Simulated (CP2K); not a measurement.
# TiC (Fm-3m) in CP2K: a series of runs

The runs below take TiC through band structure, with PBE.

All numbers are computed with CP2K 2026.2; they aren't measurements. Logs are shortened: lines on timing, memory, paths and dates and some standing lists are left out, and cuts for length are marked.

## (1) The undisturbed crystal

It takes space group Fm-3m (No. 225, cubic). Conventional cell: a = 4.331 Å, b = 4.331 Å, c = 4.331 Å, α = 90.00°, β = 90.00°, γ = 90.00°. Ti (site symmetry m-3m) has 6 C at 2.17 Å as nearest neighbours. C (site symmetry m-3m) has 6 Ti at 2.17 Å as nearest neighbours.

The cell is a database's computed one.

## (2) Band structure, PBE (strain_c = 0.02)

File tic_bands.inp:

```
&GLOBAL
  PROJECT tic_bands
  RUN_TYPE ENERGY_FORCE
  PRINT_LEVEL LOW
&END GLOBAL
&FORCE_EVAL
  METHOD QS
  STRESS_TENSOR ANALYTICAL
  &DFT
    BASIS_SET_FILE_NAME BASIS_MOLOPT_UZH
    POTENTIAL_FILE_NAME POTENTIAL_UZH
    &MGRID
      CUTOFF 450
      REL_CUTOFF 60
      NGRIDS 5
    &END MGRID
    &QS
      METHOD GPW
      EPS_DEFAULT 1.0E-9
    &END QS
    &KPOINTS
      SCHEME MONKHORST-PACK 11 11 11
      GAMMA_CENTERED T
      SYMMETRY T
      SYMMETRY_BACKEND SPGLIB
    &END KPOINTS
    &SCF
      SCF_GUESS ATOMIC
      EPS_SCF 1.0E-6
      MAX_SCF 100
      ADDED_MOS 13
      CHOLESKY OFF
      EPS_EIGVAL 1.0E-7
      &DIAGONALIZATION ON
        ALGORITHM STANDARD
      &END DIAGONALIZATION
      &MIXING ON
        METHOD BROYDEN_MIXING
        ALPHA 0.4
        BETA 1.5
        NBUFFER 8
      &END MIXING
      &SMEAR ON
        METHOD FERMI_DIRAC
        ELECTRONIC_TEMPERATURE [K] 580.226
      &END SMEAR
    &END SCF
    &XC
      &XC_FUNCTIONAL PBE
      &END XC_FUNCTIONAL
    &END XC
    &PRINT
      &KPOINTS ON
      &END KPOINTS
      &MULLIKEN ON
      &END MULLIKEN
      &MO ON
        ENERGIES T
        OCCUPATION_NUMBERS T
        &EACH
          QS_SCF 0
        &END EACH
        ADD_LAST NUMERIC
      &END MO
      &LOWDIN ON
      &END LOWDIN
      &HIRSHFELD ON
        SHAPE_FUNCTION DENSITY
      &END HIRSHFELD
      &BAND_STRUCTURE
        FILE_NAME bands.bs
        ADDED_MOS 2
        &KPOINT_SET
          UNITS B_VECTOR
          NPOINTS 10
          SPECIAL_POINT GAMMA 0.00000000 0.00000000 0.00000000
          SPECIAL_POINT L 0.00000000 -0.50000000 0.00000000
          SPECIAL_POINT B1 0.49352813 -0.25323593 0.24676407
        &END KPOINT_SET
        &KPOINT_SET
          UNITS B_VECTOR
          NPOINTS 10
          SPECIAL_POINT B 0.25323593 -0.25323593 0.50000000
          SPECIAL_POINT Z 0.00000000 0.00000000 0.50000000
          SPECIAL_POINT GAMMA 0.00000000 0.00000000 0.00000000
          SPECIAL_POINT X 0.37338203 -0.37338203 0.00000000
        &END KPOINT_SET
        &KPOINT_SET
          UNITS B_VECTOR
          NPOINTS 10
          SPECIAL_POINT Q 0.37338203 -0.25323593 0.37338203
          SPECIAL_POINT F 0.50000000 0.00000000 0.50000000
          SPECIAL_POINT P1 0.37985390 0.00000000 0.62661797
          SPECIAL_POINT Z 0.00000000 0.00000000 0.50000000
        &END KPOINT_SET
        &KPOINT_SET
          UNITS B_VECTOR
          NPOINTS 10
          SPECIAL_POINT L 0.00000000 -0.50000000 0.00000000
          SPECIAL_POINT P 0.00000000 -0.37985390 0.37338203
        &END KPOINT_SET
      &END BAND_STRUCTURE
    &END PRINT
  &END DFT
  &SUBSYS
    &CELL
      A 3.0627889610 0.0000000000 0.0000000000
      B 1.5313944805 2.6524530467 0.0000000000
      C 1.5313944805 0.8841510156 2.5507718490
      PERIODIC XYZ
    &END CELL
    &COORD
      SCALED
      Ti  0.0000000000 0.0000000000 0.0000000000
      C   0.5000000000 0.5000000000 0.5000000000
    &END COORD
    &KIND Ti
      BASIS_SET TZVP-MOLOPT-PBE-GTH-q12
      POTENTIAL GTH-PBE-q12
    &END KIND
    &KIND C
      BASIS_SET TZVP-MOLOPT-PBE-GTH-q4
      POTENTIAL GTH-PBE-q4
    &END KIND
    &PRINT
      &ATOMIC_COORDINATES ON
      &END ATOMIC_COORDINATES
      &CELL ON
      &END CELL
      &SYMMETRY ON
      &END SYMMETRY
    &END PRINT
  &END SUBSYS
  &PRINT
    &FORCES ON
    &END FORCES
    &STRESS_TENSOR ON
    &END STRESS_TENSOR
  &END PRINT
&END FORCE_EVAL
```

Potentials or basis: POTENTIAL_UZH Ti GTH-PBE-q12, C GTH-PBE-q4; TZVP-MOLOPT-PBE-GTH basis.

On the command line:

```console
> OMP_NUM_THREADS=1 cp2k.psmp -i tic_bands.inp -o tic_bands.out
```

tic_bands.out:

```text

 CP2K| version string:                                       CP2K version 2026.2
 CP2K| Input file name                                             tic_bands.inp

 GLOBAL| Force Environment number                                              1
 GLOBAL| Basis set file name                                    BASIS_MOLOPT_UZH
 GLOBAL| Potential file name                                       POTENTIAL_UZH
 GLOBAL| MM Potential file name                                     MM_POTENTIAL
 GLOBAL| Coordinate file name                                      __STD_INPUT__
 GLOBAL| Method name                                                        CP2K
 GLOBAL| Project name                                                  tic_bands
 GLOBAL| Run type                                                   ENERGY_FORCE
 GLOBAL| FFT library                                                       FFTW3
 GLOBAL| Diagonalization library                                       ScaLAPACK
 GLOBAL| Cholesky decomposition library                                ScaLAPACK
 GLOBAL| DGEMM library                                                      BLAS
 GLOBAL| Direct generalized diagonalization requested                          F
 GLOBAL| Matrix multiplication library                                 ScaLAPACK
 GLOBAL| Global print level                                                  LOW
 GLOBAL| Total number of message passing processes                             1
 GLOBAL| Number of threads for this process                                    1
 GLOBAL| CPU model name                                                  UNKNOWN

 CELL| Volume [angstrom^3]:                                            20.722225
 CELL| Vector a [angstrom]:       3.063     0.000     0.000   |a| =     3.062789
 CELL| Vector b [angstrom]:       1.531     2.652     0.000   |b| =     3.062789
 CELL| Vector c [angstrom]:       1.531     0.884     2.551   |c| =     3.103760
 CELL| Angle (b,c), alpha [degree]:                                    60.435720
 CELL| Angle (a,c), beta  [degree]:                                    60.435720
 CELL| Angle (a,b), gamma [degree]:                                    60.000000
 CELL| Numerically orthorhombic:                                              NO
 CELL| Periodicity                                                           XYZ

 CELL_REF| Volume [angstrom^3]:                                        20.722225
 CELL_REF| Vector a [angstrom     3.063     0.000     0.000   |a| =     3.062789
 CELL_REF| Vector b [angstrom     1.531     2.652     0.000   |b| =     3.062789
 CELL_REF| Vector c [angstrom     1.531     0.884     2.551   |c| =     3.103760
 CELL_REF| Angle (b,c), alpha [degree]:                                60.435720
 CELL_REF| Angle (a,c), beta  [degree]:                                60.435720
 CELL_REF| Angle (a,b), gamma [degree]:                                60.000000
 CELL_REF| Numerically orthorhombic:                                          NO
 CELL_REF| Periodicity                                                       XYZ
[... 10 lines left out ...]

  Total number of            - Atomic kinds:                                   2
                             - Atoms:                                          2
[... 530 lines left out ...]
 MO| E(Fermi):            0.433159 a.u.         11.786850 eV
 MO| Band gap:            0.147727 a.u.          4.019844 eV

 [... the levels of further k-points ...]

 !-----------------------------------------------------------------------------!
                     Mulliken Population Analysis

 #  Atom  Element  Kind  Atomic population                           Net charge
       1     Ti       1         11.988008                              0.011992
       2     C        2          4.011992                             -0.011992
 # Total charge                             16.000000                 -0.000000

 !-----------------------------------------------------------------------------!

 !-----------------------------------------------------------------------------!
                           Hirshfeld Charges

  #Atom  Element  Kind  Ref Charge     Population                    Net charge
      1       Ti     1      12.000         11.730                         0.270
      2       C      2       4.000          4.270                        -0.270

  Total Charge                                                           -0.000
 !-----------------------------------------------------------------------------!

 LOWDIN POPULATION ANALYSIS

 #  Atom  Element  Kind  Atomic population                           Net charge
       1     Ti       1         12.626784                             -0.626784
       2     C        2          3.373216                              0.626784
 # Total charge                             16.000000                 -0.000000

 KPOINTS| Band Structure Calculation
 KPOINTS| Number of k-point sets                                               4
 KPOINTS| Number of added MOs/bands                                            2
 KPOINTS| Number of k-points in set    1                                      21
 KPOINTS| In units of b-vector [2pi/Bohr]
 KPOINTS| Special point     1       GAMMA     0.000000     0.000000     0.000000
 KPOINTS| Special point     2           L     0.000000    -0.500000     0.000000
 KPOINTS| Special point     3          B1     0.493528    -0.253236     0.246764
 KPOINTS| Number of k-points in set    2                                      31
 KPOINTS| In units of b-vector [2pi/Bohr]
 KPOINTS| Special point     1           B     0.253236    -0.253236     0.500000
 KPOINTS| Special point     2           Z     0.000000     0.000000     0.500000
 KPOINTS| Special point     3       GAMMA     0.000000     0.000000     0.000000
 KPOINTS| Special point     4           X     0.373382    -0.373382     0.000000
 KPOINTS| Number of k-points in set    3                                      31
 KPOINTS| In units of b-vector [2pi/Bohr]
 KPOINTS| Special point     1           Q     0.373382    -0.253236     0.373382
 KPOINTS| Special point     2           F     0.500000     0.000000     0.500000
 KPOINTS| Special point     3          P1     0.379854     0.000000     0.626618
 KPOINTS| Special point     4           Z     0.000000     0.000000     0.500000
 KPOINTS| Number of k-points in set    4                                      11
 KPOINTS| In units of b-vector [2pi/Bohr]
 KPOINTS| Special point     1           L     0.000000    -0.500000     0.000000
 KPOINTS| Special point     2           P     0.000000    -0.379854     0.373382

 ENERGY| Total FORCE_EVAL ( QS ) energy [hartree]            -63.822305520379366

 FORCES| Atomic forces [hartree/bohr]
 FORCES|   Atom     x               y               z               |f|
 FORCES|      1  2.78328005E-14  9.34083910E-15  1.55207322E-14   3.32085710E-14
 FORCES|      2  3.43447956E-15  2.44640376E-15  3.10030238E-15   5.23377646E-15
 FORCES| Sum     3.12672801E-14  1.17872429E-14  1.86210346E-14
 FORCES| Total atomic force                                       3.82534290E-14

 STRESS| Analytical stress tensor [bar]
 STRESS|                        x                   y                   z
 STRESS|      x       -1.74040126815E+04  -3.01938919243E+01  -2.42970962089E+01
 STRESS|      y       -3.01938919243E+01  -1.73693732157E+04  -1.39024742160E+01
 STRESS|      z       -2.42970962089E+01  -1.39024742160E+01  -8.67156982336E+04
 STRESS| 1/3 Trace                                            -4.04963613769E+04
 STRESS| Determinant                                          -2.62137847138E+13

 STRESS| Eigenvectors and eigenvalues of the analytical stress tensor [bar]
 STRESS|                        1                   2                   3
 STRESS| Eigenvalues  -8.67157095423E+04  -1.74214903210E+04  -1.73518842675E+04
 STRESS|      x           0.000350635653      0.865322952018     -0.501214590536
 STRESS|      y           0.000200631510      0.501214550385      0.865323023055
 STRESS|      z           0.999999918401     -0.000403972543      0.000002132641
```

Run time: 1.8 min. Hardware: 1 thread of Arm Neoverse V1, shared host; peak memory 0.31 GiB.

Results:

* Free energy: -1736.6933 eV
* Pressure: -4.0 GPa
* Band gap on the k mesh: none (metal or under the smearing width)
* Mulliken charges: Ti +0.01; C -0.01 e
* Hirshfeld charges: Ti +0.27; C -0.27 e

Levels at the corners of the path, in eV from the Fermi level:
| point | band 5 | band 6 | band 7 | band 8 | band 9 | band 10 | band 11 | band 12 |
| --- | --- | --- | --- | --- | --- | --- | --- | --- |
| Γ | -12.35 | 0.52 | 0.70 | 0.70 | 1.49 | 1.63 | 1.63 | 1.67 |
| L | -8.92 | -5.81 | -3.02 | -2.84 | 2.73 | 2.87 | 3.99 | 7.93 |
| B1 | -9.51 | -3.18 | -3.11 | -2.73 | 2.67 | 2.71 | 3.37 | 4.90 |
| B | -9.51 | -3.18 | -3.11 | -2.73 | 2.67 | 2.71 | 3.37 | 4.90 |
| Z | -9.05 | -5.82 | -2.78 | -2.78 | 2.75 | 2.75 | 3.86 | 7.89 |
| Γ | -12.35 | 0.52 | 0.70 | 0.70 | 1.49 | 1.63 | 1.63 | 1.67 |
| X | -9.56 | -3.48 | -3.35 | -1.86 | 1.48 | 3.00 | 3.67 | 5.30 |
| Q | -9.56 | -3.48 | -3.35 | -1.86 | 1.48 | 3.00 | 3.67 | 5.30 |
| F | -10.09 | -3.45 | -1.61 | -0.18 | 0.00 | 2.58 | 3.37 | 3.38 |
| P1 | -9.61 | -3.48 | -3.34 | -1.65 | 1.29 | 3.03 | 3.69 | 5.22 |
| Z | -9.05 | -5.82 | -2.78 | -2.78 | 2.75 | 2.75 | 3.86 | 7.89 |
| L | -8.92 | -5.81 | -3.02 | -2.84 | 2.73 | 2.87 | 3.99 | 7.93 |
| P | -9.61 | -3.48 | -3.34 | -1.65 | 1.29 | 3.03 | 3.69 | 5.22 |

Caveat: Mulliken charges move with the basis; the basis of atomic orbitals isn't converged, which shifts pressures, moduli and gaps.

(Part 1 of 3 ends here.)
